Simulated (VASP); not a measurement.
InTe:

```
Te In
1.0
     0.00000    3.08000    3.08000
     3.08000    0.00000    3.08000
     3.08000    3.08000    0.00000
Te In
1 1
Cartesian
  3.0800 3.0800 3.0800
  0.0000 0.0000 0.0000
```

```yaml
Program: VASP 6.6.1
Task: relaxation of cell and atoms
Functional: PBE
Potentials_or_basis: VASP PAW PBE potentials, release 64 (Te_GW, In_d_GW)
Cutoff: 680 eV
k_mesh: 8 × 8 × 8
Occupations: fermi-dirac, width 0.05 eV
Spin: no spin polarisation
```

At the start: pressure 2.9 GPa; volume 29.22 Å³/atom.

**Question.** Where does the relaxation end?

**Answer.** Over 3 steps the energy falls by 16.2 meV/atom and the volume is 31.10 Å³/atom (+6.4 %); space group Fm-3m (No. 225, to 0.05 Å).

The path:
```tsv
step	energy change (eV)	largest force (eV/Å)	pressure (GPa)	volume (Å³)
1	0.0000	0.0000	2.92	58.44
2	-0.0310	0.0000	-0.52	63.05
3	-0.0324	0.0000	0.00	62.20
```

Final structure:
```
CELL_PARAMETERS angstrom
0.00000 3.14477 3.14477
3.14477 0.00000 3.14477
3.14477 3.14477 0.00000
ATOMIC_POSITIONS crystal
Te 0.50000 0.50000 0.50000
In 0.00000 0.00000 0.00000
```

Timing: the PBE cell relaxation behind this (2 atoms in its input) took 53 s of wall time on one MPI rank of Intel Xeon 6975P-C (Granite Rapids). The command was `mpirun -np 1 vasp_std > vasp.out`. The host was shared with other jobs, which can slow a run.
